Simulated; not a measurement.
Ti3Al:

```
Ti Al
1.0
     2.92754    0.00000    0.00000
    -1.46377    2.53533    0.00000
     0.00000    0.00000    9.22636
Ti Al
3 1
Direct
  0.33333 0.66667 0.24941
  0.33333 0.66667 0.75059
  0.66667 0.33333 0.00000
  0.66667 0.33333 0.50000
```

The cell comes from a database or a generator and needn't be the stable form of this composition.

Program: an electronic-structure code. Alike in all runs: task band structure; potentials or basis all-electron LAPW, scalar-relativistic; no spin polarisation; cell as given; k mesh 10 × 10 × 3; cutoff (eV) 209; smearing fermi-dirac 0.05 eV; basis error allowed 0.002 eV/atom.

Question: Order these runs on this cell by their pressure, lowest first.
A. level LDA
B. level r2SCAN
C. level PBEsol

Answer: A (-7.1 GPa), C (-3.4 GPa), B (-0.8 GPa).

Not every run made on this cell is shown here.

Timing: 3 timed runs behind this (inputs of 4 atoms) took 20 to 21 s of wall time each, on 2 threads of AMD EPYC 7R43 (Zen 3). The hosts were shared with other jobs. The program was a development build.
